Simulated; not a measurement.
TiH: convergence with smearing width

Input of the first run (smearing width 0.3 eV); the others differ in this setting and in those tied to it:

input.yaml

```yaml
crystal:
  lattice:
    - [0.0, 2.08969722, 2.08969722]
    - [2.08969722, 0.0, 2.08969722]
    - [2.08969722, 2.08969722, 0.0]
  atoms:
    - { symbol: Ti, position: [0.0, 0.0, 0.0] }
    - { symbol: H, position: [0.5, 0.5, 0.5] }
kpoints:
  mp_grid: { grid: [11, 11, 11] }
scf:
  occupations: { method: fermi_dirac, width: 0.3 }
hamiltonian:
  xc: pbe
  pseudopotentials: { kind: all_electron, lapw: { basis_error: 0.001 } }
output:
  forces: true
  stress: true
  eigenvalues: true
```

Potentials or basis: all-electron LAPW, scalar-relativistic.

The run is started by

```console
$ dft run input.yaml --threads 1 --pin off --max-ram 3072MiB --backend cpu --events-out ev --progress --plain --runs-dir out
```

The cell comes from a database or a generator and needn't be the stable form of this composition.

Hardware: 1 thread of Intel(R) Xeon(R) Platinum 8375C CPU @ 2.90GHz (Ice Lake), with other jobs on the host.

Question: The values tried are 0.3 eV, 0.2 eV, 0.15 eV, 0.1 eV, 0.05 eV, 0.025 eV, 0.01 eV, loosest first. From which on does the energy stay within 1 meV/atom of the tightest run that finished?

Answer: From 0.05 eV on.

```csv
smearing width,"energy less the tightest run, at zero smearing (meV/atom)",pressure (GPa),SCF cycles,CPU time (s),peak memory (GiB)
0.3 eV,-12.17,2.67,6,3.7,0.29
0.2 eV,-7.29,1.76,6,3.8,0.3
0.15 eV,-5.11,1.46,6,4.5,0.29
0.1 eV,-3.01,1.28,6,3.4,0.29
0.05 eV,-0.80,1.23,6,3.9,0.29
0.025 eV,-0.02,1.28,6,3.4,0.29
0.01 eV,0.00,1.36,6,3.6,0.29
```

Against the tightest run, the pressure stays within 0.1 GPa from 0.025 eV on. Narrower smearing needs a denser k mesh, so at a fixed mesh the narrowest width isn't the most accurate. The tightest run that finished is the yardstick and may itself not be fully converged.
